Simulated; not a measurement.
# Calculated Al-27 NMR of the central transition for CaAl₂Si₂H₄O₁₀

Cell: a computed structure from the Materials Project (it need not be an observed phase), taken as it stands.

Space group Cmcm (No. 63); a = 5.8993, b = 8.9013, c = 13.2660 Å.

```csv
site,Wyckoff,site symmetry,x,y,z
Ca,4c,m2m,0.5000,0.8358,0.2500
Al,8d,-1,0.2500,0.7500,0.5000
Si,8f,m..,0.5000,0.4820,0.3674
H11,8f,m..,0.5000,0.1626,0.3121
H15,8f,m..,0.5000,0.0350,0.4366
O19,4c,m2m,0.5000,0.5489,0.2500
O21,16h,1,0.2291,0.8815,0.3848
O29,8f,m..,0.5000,0.6395,0.4348
O33,8f,m..,0.5000,0.1434,0.4479
O37,4c,m2m,0.5000,0.1020,0.2500
```

One atom of each set is listed; the run and its k-mesh use a cell of 38 atoms with edges of 5.34, 5.34, 13.27 Å.

All values are calculated (DFT, r2SCAN, plane waves and PAW, scalar-relativistic, 500 eV cutoff, Γ-centred 5×5×2 k-points, Fermi–Dirac smearing 0.02 eV), not measured.

Al-27 has I = 5/2 and Q = 146.6 mb (Pyykkö 2018); at 28.2 T its Larmor frequency is ν₀ = 313.1 MHz. Only the quadrupole interaction is simulated: positions count from each site's isotropic chemical shift, and J coupling is left out, as are shift anisotropy and dipolar coupling, which fast spinning averages.

Problem. What does the Al-27 spectrum (fast magic-angle spinning) show for each site?

Solution. 

| site | first shell | C_Q (MHz) | η | P_Q (MHz) | δ_QIS (ppm) | breadth (kHz) |
| --- | --- | --- | --- | --- | --- | --- |
| Al | 6 O at 1.88–1.97 Å | 6.17 | 0.30 | 6.26 | -2.40 | 1.72 |

δ_QIS = −(ν_Q²/30ν₀²)[I(I+1) − 3/4](1 + η²/3) × 10⁶ ppm with ν_Q = 3|C_Q|/[2I(2I−1)]; it falls as 1/B₀² in ppm, and the breadth as 1/B₀ in kHz.

At this cell the r2SCAN pressure is -6 GPa, so with r2SCAN the cell would shrink if it were relaxed. The entry's cell may itself be off. The largest force is 0.5 eV/Å, so the atoms aren't at the calculated equilibrium and relaxing them would move these values. With these PAW files V_zz is typically within 2 to 3 % of all-electron values, but misses above 10 % occur on Al.

The run took 1.7 min of wall time (1.7 min of CPU time) and 1.7 GiB at its peak, on 1 thread of Intel Xeon 6975P-C (Granite Rapids) (x86_64; 48 cores open to the job, memory cap 2.5 GiB, no GPU), a shared host with a load of 0.6 a core.
